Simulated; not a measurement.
Response of NbIr$_{3}$ to small distortions

```
Nb Ir
1.0
     3.89000    0.00000    0.00000
     0.00000    3.89000    0.00000
     0.00000    0.00000    3.89000
Nb Ir
1 3
Direct
  0.00000 0.00000 0.00000
  0.00000 0.50000 0.50000
  0.50000 0.00000 0.50000
  0.50000 0.50000 0.00000
```

Atoms are numbered in the order listed.

The geometry is COD entry 1538111, unchecked; take it as a test cell.

No spin–orbit coupling, which matters for the heavy atoms here.

Computed with DFT, LDA, all-electron LAPW, scalar-relativistic.

The runs use a Γ-centred 9×9×9 k mesh, Fermi–Dirac smearing of 0.03 eV, basis error target 1 meV/atom, no spin polarisation.

The unchanged cell is at -7.64 GPa.

In a metal, stresses and small energies carry noise from the k mesh.

x, y and z are the Cartesian axes of the cell as listed; fractional coordinates follow a strain, and an engineering shear is twice the off-diagonal strain component.

With equal xy, yz and zx engineering shear strains of -2 %: energy change +14 meV/atom; stress change (xx, yy, zz, yz, xz, xy) 0.51, 0.51, 0.51, 5.13, 5.13, 5.13 GPa, compression positive.

With this change (equal xy, yz and zx engineering shear strains of -1 %), what becomes of the energy and stress?

Energy change +4 meV/atom; stress change (xx, yy, zz, yz, xz, xy) 0.13, 0.13, 0.13, 2.58, 2.58, 2.58 GPa, compression positive.

With this change (equal xy, yz and zx engineering shear strains of +1 %), what becomes of the energy and stress?

Energy change +3 meV/atom; stress change (xx, yy, zz, yz, xz, xy) 0.13, 0.13, 0.13, -2.58, -2.58, -2.58 GPa, compression positive.

With this change (equal xy, yz and zx engineering shear strains of +2 %), what becomes of the energy and stress?

Energy change +14 meV/atom; stress change (xx, yy, zz, yz, xz, xy) 0.51, 0.51, 0.51, -5.17, -5.17, -5.17 GPa, compression positive.

Run times: 5 timed runs behind this (inputs of 4 atoms) took 2.8 to 3.4 min of wall time each (median 3.2 min), on one thread of Arm Neoverse V2 or Intel Xeon Platinum 8259CL (Skylake/Cascade Lake). Launch command: `dft run input.yaml --threads 1 --pin off --max-ram 4096MiB --backend cpu --events-out ev --progress --plain --runs-dir out`. The hosts were shared, so the times are rough. The program was a development build.
